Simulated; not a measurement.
# How settings move the results for MnV

```yaml
crystal:
  lattice:
    - [2.90000, 0.00000, 0.00000]
    - [0.00000, 2.90000, 0.00000]
    - [0.00000, 0.00000, 2.90000]
  atoms:
    - { symbol: Mn, position: [0.00000, 0.00000, 0.00000] }
    - { symbol: V, position: [0.50000, 0.50000, 0.50000] }
```

Atoms are numbered in the order listed.

Conventional cell: a = 2.900 Å, b = 2.900 Å, c = 2.900 Å, α = 90.00°, β = 90.00°, γ = 90.00°. Around Mn (atom 1) lie 8 V at 2.51 Å. Around V (atom 2) lie 8 Mn at 2.51 Å.

The geometry is COD entry 1522977, unchecked; take it as a test cell.

Computed with DFT, PBE, all-electron LAPW, scalar-relativistic.

Numerical set-up: a Γ-centred 13×13×13 k mesh, Fermi–Dirac smearing of 0.08 eV, basis error target 0.25 meV/atom, spin-polarised from start moments Mn1 4, V2 1.5 μB (the moments died away, and the run ended non-magnetic). One setting is then changed at a time.

```json
{"basis error target (meV/atom)": "0.25 (base)", "free energy less the base's (meV/atom)": "0.0", "P (GPa)": "-6.74", "cutoff chosen (eV)": "336"}
{"basis error target (meV/atom)": "3", "free energy less the base's (meV/atom)": "?", "P (GPa)": "-6.73", "cutoff chosen (eV)": "256"}
{"basis error target (meV/atom)": "10", "free energy less the base's (meV/atom)": "2.0", "P (GPa)": "-6.72", "cutoff chosen (eV)": "220"}
{"basis error target (meV/atom)": "30", "free energy less the base's (meV/atom)": "?", "P (GPa)": "-6.67", "cutoff chosen (eV)": "188"}
{"basis error target (meV/atom)": "0.1", "free energy less the base's (meV/atom)": "0.0", "P (GPa)": "-6.74", "cutoff chosen (eV)": "367"}
```

Question: What belongs in the row "30", column "free energy less the base's (meV/atom)"?

Answer: 6.2.

Question: Fill in "free energy less the base's (meV/atom)" for the row "3".

Answer: 0.5.

Timing: 5 timed runs behind this (inputs of 2 atoms) took 30 to 85 s of wall time each (median 43 s), on one thread (processor not recorded). The program was a development build.
